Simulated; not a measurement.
TlCNO: short molecular dynamics at 200 K

The calculation used DFT PBEsol, scalar-relativistic, plane waves, PAW. Settings: plane waves to 420 eV, k-mesh 2×2×2 (shifted by 0.5, 0.5, 0.5 steps), Fermi–Dirac smearing 0.02 eV. The mesh is coarse. Spin–orbit coupling is left out, which matters for the heavy elements here. No spin polarisation.

16 atoms, starting at 1.00 times the perfect crystal's volume (space group Ima2, the cell as given, not relaxed at this level); Langevin thermostat at 200 K (friction 0.005 fs⁻¹), fixed cell; 70 steps of 1 fs. The run is short and not equilibrated.

First frame:

```
Tl C N O
1.0
     0.00000    6.33326    0.00000
     0.00000    0.00000    6.34326
     7.40269    0.00000    0.00000
Tl C N O
4 4 4 4
Direct
  0.00000 0.24387 0.00000
  0.50000 0.74387 0.50000
  0.00000 0.24387 0.50000
  0.50000 0.74387 0.00000
  0.49754 0.25231 0.75000
  0.99754 0.75231 0.25000
  0.50246 0.25231 0.25000
  0.00246 0.75230 0.75000
  0.36471 0.38779 0.75000
  0.86471 0.88779 0.25000
  0.13530 0.88779 0.75000
  0.63530 0.38779 0.25000
  0.13520 0.61604 0.25000
  0.63520 0.11604 0.75000
  0.36480 0.11604 0.25000
  0.86480 0.61604 0.75000
```

- Mean temperature over the second half: 156 K
- Mean pressure over the second half (kinetic part included): -1.1 GPa
- Mean potential energy above the perfect crystal (as given, at volume ratio 1; besides heat the difference comes from the crystal's own forces of up to 0.56 eV/Å and pressure of -2.4 GPa; its own run had another smearing, without effect beside its gap): 12 meV/atom
- Mean-square drift of C from first to last step (mean shift of all atoms removed): 0.03 Å²
- Mean-square drift of N from first to last step (mean shift of all atoms removed): 0.04 Å²
- Mean-square drift of O from first to last step (mean shift of all atoms removed): 0.07 Å²
- Mean-square drift of Tl from first to last step (mean shift of all atoms removed): 0.02 Å²

Pair distribution functions g(r), second half of the run, up to half the cell's height:

```csv
r (Å),C-N,C-O,N-O,N-Tl
1.05,0.0,0.0,0.0,0.0
1.15,20.5,5.0,0.0,0.0
1.25,20.5,33.6,0.0,0.0
1.35,0.0,0.0,0.0,0.0
1.45,0.0,0.0,0.0,0.0
1.55,0.0,0.0,0.0,0.0
1.65,0.0,0.0,0.0,0.0
1.75,0.0,0.0,0.0,0.0
1.85,0.0,0.0,0.0,0.0
1.95,0.0,0.0,0.0,0.0
2.05,0.0,0.0,0.0,0.0
2.15,0.0,0.0,0.0,0.0
2.25,0.0,0.0,0.0,0.0
2.35,0.0,0.0,2.7,0.0
2.45,0.0,0.0,7.4,0.0
2.55,0.0,0.0,0.0,0.0
2.65,0.0,0.0,0.0,0.0
2.75,0.0,0.0,0.0,2.1
2.85,0.0,0.0,0.0,2.8
2.95,0.0,0.0,0.0,2.3
3.05,1.9,0.0,0.6,8.7
```

Along the run (potential energy from its first value; pressure with the kinetic part):

| t (fs) | T (K) | ΔE_pot (meV/atom) | P (GPa) |
| --- | --- | --- | --- |
| 0.0 | 188 | 0.0 | -2.3 |
| 2.0 | 175 | 1.3 | -2.2 |
| 4.0 | 171 | 3.7 | -2.1 |
| 6.0 | 159 | 4.5 | -1.9 |
| 8.0 | 164 | 4.4 | -1.6 |
| 10.0 | 156 | 5.8 | -1.1 |
| 12.0 | 133 | 8.2 | -0.7 |
| 14.0 | 135 | 8.4 | -0.6 |
| 16.0 | 148 | 6.9 | -0.7 |
| 18.0 | 141 | 7.2 | -1.0 |
| 20.0 | 139 | 7.9 | -1.4 |
| 22.0 | 155 | 6.8 | -1.8 |
| 24.0 | 180 | 4.4 | -2.2 |
| 26.0 | 190 | 4.1 | -2.4 |
| 28.0 | 175 | 5.2 | -2.5 |
| 30.0 | 164 | 5.4 | -2.4 |
| 32.0 | 162 | 5.2 | -2.3 |
| 34.0 | 163 | 6.6 | -1.9 |
| 36.0 | 145 | 9.6 | -1.4 |
| 38.0 | 139 | 11.2 | -0.8 |
| 40.0 | 144 | 11.1 | -0.3 |
| 42.0 | 139 | 11.9 | 0.2 |
| 44.0 | 127 | 13.8 | 0.3 |
| 46.0 | 136 | 13.1 | 0.0 |
| 48.0 | 158 | 10.5 | -0.8 |
| 50.0 | 172 | 10.2 | -1.6 |
| 52.0 | 164 | 10.2 | -2.3 |
| 54.0 | 182 | 8.7 | -2.6 |
| 56.0 | 190 | 8.2 | -2.7 |
| 58.0 | 184 | 9.9 | -2.3 |
| 60.0 | 166 | 12.3 | -1.9 |
| 62.0 | 161 | 12.9 | -1.4 |
| 64.0 | 155 | 12.8 | -0.9 |
| 66.0 | 154 | 14.3 | -0.4 |
| 68.0 | 150 | 15.8 | 0.0 |
| 70.0 | 145 | 15.2 | 0.3 |

Wall times with 16 atoms in the input: PBEsol single point, 1.6 s; PBEsol dynamics run, 79 s. They ran on 4 threads (processor not recorded). Launch command: `dft run input.yaml --threads 4 --pin off --max-ram 5120MiB --backend cpu --events-out ev --progress --plain --runs-dir out`. The times give a sense of scale, and aren't a controlled comparison. The program was a development build.
